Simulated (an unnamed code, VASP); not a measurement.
# HgSe in VASP and in the unnamed code

Contents of INCAR:

```
SYSTEM = HgSe
ALGO = Normal ; EDIFF = 1E-6
ENCUT = 520 ; GGA = PE
ISIF = 2 ; ISMEAR = -1
LASPH = .True. ; LCHARG = .True.
LELF = .True. ; LREAL = .False.
LVHAR = .True. ; LWAVE = .False.
NBANDS = 16 ; NELM = 100
PREC = Accurate ; SIGMA = 0.05
```

Contents of KPOINTS:

```
k-points
0
Gamma
  8 8 8
  0 0 0
```

The input POSCAR:

```
HgSe
1.0
    0.0000000000      2.9046120000      2.8755658800
    2.9046120000      0.0000000000      2.8755658800
    2.9046120000      2.9046120000      0.0000000000
Hg Se
1 1
Direct
    0.0000000000      0.0000000000      0.0000000000
    0.5000000000      0.5000000000      0.5000000000
```

input.yaml

```yaml
crystal:
  lattice:
    - [0.0, 2.904612, 2.87556588]
    - [2.904612, 0.0, 2.87556588]
    - [2.904612, 2.904612, 0.0]
  atoms:
    - { symbol: Hg, position: [0.0, 0.0, 0.0] }
    - { symbol: Se, position: [0.5, 0.5, 0.5] }
hamiltonian:
  xc: pbe
  pseudopotentials: { kind: paw }
kpoints:
  mp_grid: { grid: [8, 8, 8] }
scf:
  occupations: { method: fermi_dirac, width: 0.05 }
output:
  forces: true
  stress: true
  eigenvalues: true
```

Change from the starting cell: strain = -0.01.

Alike in both runs: task single point; functional PBE; k mesh 8 × 8 × 8; occupations fermi-dirac, width 0.05 eV; no spin polarisation.

```csv
,VASP,unnamed code
version,VASP 6.6.1,unnamed code
potentials or method,"VASP PAW PBE potentials, release 64 (Hg, Se)",unnamed-code PAW
plane-wave cutoff (eV),520,420
valence electrons in the cell,18,36
```

```tsv
	VASP	unnamed code	unnamed code less VASP
gap on the k mesh at the Fermi level (eV)	none	none	-
pressure (GPa)	0.4	0.2	-0.27
largest component of the traceless stress (GPa)	0.14	0.12	-0.020
```

A gap of «none» marks a metal or a gap that the smearing closes. The two sets of potentials don't hold the same shells in valence.

Spin-orbit coupling is left out, which matters for the levels of Hg.

Cost of the runs:

- unnamed code: 2.5 s of wall time on 2 threads of an Arm Neoverse N1, started by `dft run input.yaml --threads 2 --pin off --max-ram 5632MiB --backend cpu --events-out ev --progress --plain --runs-dir out`.

Each run was timed once on a shared host, so it is rough. A time includes anything else that the run computed. The unnamed code was a development build.
